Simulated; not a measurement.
All numbers below come from DFT PBE, scalar-relativistic, plane waves, PAW, and for the lanthanide a 4f-in-core norm-conserving potential. Settings: cutoff 630 eV, Γ-centred meshes spaced at most about 0.3 Å⁻¹, and about 0.25 Å⁻¹ or finer for metals (2π included), Gaussian smearing. No spin polarisation.

These are static total energies at zero pressure.

Compare these two cells of Dy₃AlC, each relaxed at this level.

1.

Space group Pm-3m (No. 221). a = 4.874 Å, b = 4.874 Å, c = 4.874 Å, α = 90.00°, β = 90.00°, γ = 90.00°
```
atom  site  symmetry       x       y       z
  Dy    3c    4/mm.m  0.0000  0.5000  0.5000
  Al    1a      m-3m  0.0000  0.0000  0.0000
   C    1b      m-3m  0.5000  0.5000  0.5000
```

2.

Space group P4/mmm (No. 123). a = 3.611 Å, b = 3.611 Å, c = 8.469 Å, α = 90.00°, β = 90.00°, γ = 90.00°
| atom | site | symmetry | x | y | z |
| --- | --- | --- | --- | --- | --- |
| Dy | 1d | 4/mmm | 0.5000 | 0.5000 | 0.5000 |
| Dy | 2g | 4mm | 0.0000 | 0.0000 | 0.2129 |
| Al | 1c | 4/mmm | 0.5000 | 0.5000 | 0.0000 |
| C | 1b | 4/mmm | 0.0000 | 0.0000 | 0.5000 |

Question: Which form is favoured at zero pressure, and by what margin per atom?

Answer: Cell 1 is lower, by 98 meV/atom. Cell 1 has the antiperovskite type, space group Pm-3m (No. 221), 23.2 Å³/atom and no gap on its mesh; cell 2 has space group P4/mmm (No. 123), 22.1 Å³/atom and no gap. Counting Al or Dy atoms around C (for each partner element, those within 1.25 times its shortest distance or 1.15 times the sum of covalent radii, where it is the nearest in units of that sum or under 1.3), cell 1 and cell 2 both have C 6. The lower one is the more open, so pressure narrows the difference. Origin: cell 1, reached from a Materials Project cell, among other starts; cell 2, invented.

Cells relaxed within their symmetry can be saddle points.

The lanthanide is trivalent by construction, without f bands, f moments or other valences.
